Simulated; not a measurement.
# TiO2: the effect of functional

The system is TiO2.

```
Ti O
1.0
     4.59984    0.00000    0.00000
     0.00000    4.59984    0.00000
     0.00000    0.00000    2.95921
Ti O
2 4
Direct
  0.00000 0.00000 0.50000
  0.50000 0.50000 0.00000
  0.30432 0.30432 0.50000
  0.19568 0.80432 0.00000
  0.80432 0.19568 0.00000
  0.69568 0.69568 0.50000
```

The cell is a database's computed one.

Alike in all runs:

- Program: an electronic-structure code
- Task: band structure
- Potentials or basis: all-electron LAPW, scalar-relativistic
- Cutoff: 379 eV (chosen from the basis error)
- Basis error allowed: 0.002 eV/atom
- k mesh: 6 × 6 × 9
- Occupations: fermi-dirac, width 0.05 eV
- Spin: no spin polarisation

```tsv
functional	gap on the mesh (eV)	pressure (GPa)
PBEsol	1.82	-2.8
LDA	?	?
r2SCAN	2.19	-1.1
PBE	1.86	4.2
```

Problem. What does the run with functional LDA give?

Solution. gap on the mesh 1.78 eV; pressure -8.8 GPa.

Cost: 4 timed runs behind this (inputs of 6 atoms) took 8.5 to 9.7 s of wall time each, on 4 threads of AMD EPYC 9R45 (Zen 5). Of these: LDA band structure, 8.5 s; r2SCAN band structure, 9.7 s. This isn't a like-for-like benchmark. The hosts were shared, and the program was a development build.
